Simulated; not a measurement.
# LiAlSi2H2O7: field gradients at two levels of theory

Cell: a computed structure from the Materials Project (it need not be an observed phase).

```
Li Al Si H O
1.0
     5.06343    0.00000    0.00000
     0.38966    7.63430    0.00000
     0.33743    3.09995    7.92005
Li Al Si H O
2 2 4 4 14
Direct
  0.68408 0.81464 0.29471
  0.16405 0.11735 0.71339
  0.16174 0.06214 0.39567
  0.66707 0.09317 0.90536
  0.17664 0.92255 0.10342
  0.09753 0.50321 0.14904
  0.64184 0.51116 0.91273
  0.66300 0.92572 0.62750
  0.65296 0.51636 0.23528
  0.53092 0.38804 0.70934
  0.11915 0.47899 0.61128
  0.21805 0.38704 0.47657
  0.30990 0.95321 0.26256
  0.86321 0.99488 0.08272
  0.23418 0.70305 0.13481
  0.40982 0.45019 0.05056
  0.14446 0.30958 0.31975
  0.85554 0.94229 0.46421
  0.80810 0.58317 0.24139
  0.80087 0.03411 0.73704
  0.33241 0.04581 0.92841
  0.65688 0.35268 0.80618
  0.93481 0.48313 0.98895
  0.61901 0.70499 0.74827
  0.36648 0.01343 0.57161
  0.25070 0.39137 0.59245
```

Sites (sets of like atoms) are named by element and the number of their first atom in this list.

First run. All values are calculated (DFT, PBE, plane waves and PAW, scalar-relativistic, 420 eV cutoff, Γ-centred 5×4×3 k-points, Fermi–Dirac smearing 0.02 eV), not measured.

```tsv
site	atom	V_zz (10²¹ V/m²)	η
Al3	3	-1.39	0.27
Al4	4	2.27	0.70
Si5	5	0.88	0.31
Si6	6	2.06	0.89
H9	9	4.16	0.09
H12	12	2.41	0.14
O13	13	5.64	0.92
O14	14	7.05	0.39
O15	15	9.35	0.43
O19	19	11.90	0.91
O20	20	6.59	0.52
O21	21	5.75	0.88
O22	22	-10.79	0.84
O26	26	-13.40	0.86
```

Second run. The same atoms and settings, except that the functional is r2SCAN and the cutoff is 500 eV.

**Question.** What does the second run give?

**Answer.** 

| site | atom | V_zz | η | change of V_zz |
| --- | --- | --- | --- | --- |
| Al3 | 3 | -1.37 | 0.26 | +0.02 |
| Al4 | 4 | 2.26 | 0.68 | -0.01 |
| Si5 | 5 | 0.88 | 0.32 | 0.00 |
| Si6 | 6 | 2.12 | 0.85 | +0.06 |
| H9 | 9 | 4.08 | 0.09 | -0.08 |
| H12 | 12 | 2.31 | 0.15 | -0.10 |
| O13 | 13 | 5.52 | 0.90 | -0.12 |
| O14 | 14 | 6.97 | 0.35 | -0.08 |
| O15 | 15 | 9.26 | 0.46 | -0.09 |
| O19 | 19 | 12.29 | 0.88 | +0.39 |
| O20 | 20 | 6.46 | 0.49 | -0.13 |
| O21 | 21 | 5.60 | 0.87 | -0.15 |
| O22 | 22 | -10.92 | 0.88 | -0.13 |
| O26 | 26 | -13.77 | 0.86 | -0.37 |

The largest change of V_zz is on O19, from 11.90 to 12.29. In per cent, |V_zz| changes by -1 on Al, 0 to +3 on Si, -4 to -2 on H, -3 to +3 on O (all sites that start above 0.5). The table leaves out 12 of the 26 sites, with |V_zz| up to 10.09; their tensors move by 0.19 at most along any direction. The statements above cover all sites.

The lattice is static: at room temperature water may turn and average the couplings of its hydrogen.
For the first run: With these PAW files V_zz is typically within 2 to 3 % of all-electron values, but misses above 10 % occur on Li.
For the second run: At this cell the principal stresses reach 5 GPa in size with r2SCAN, which can matter for small gradients. The largest force is 0.6 eV/Å, so the atoms aren't at the calculated equilibrium and relaxing them would move these values. With these PAW files V_zz is typically within 2 to 3 % of all-electron values, but misses above 10 % occur on Al, Li.

Cost: of two timed runs behind this (inputs of 26 atoms), the shorter took 2.1 min of wall time and the longer 3.9 min, on one thread of Arm Neoverse V2. Launch command: `dft run input.yaml --threads 1 --pin off --max-ram 2560MiB --backend cpu --events-out ev --progress --plain --runs-dir out`. The hosts were shared, and the program was a development build.
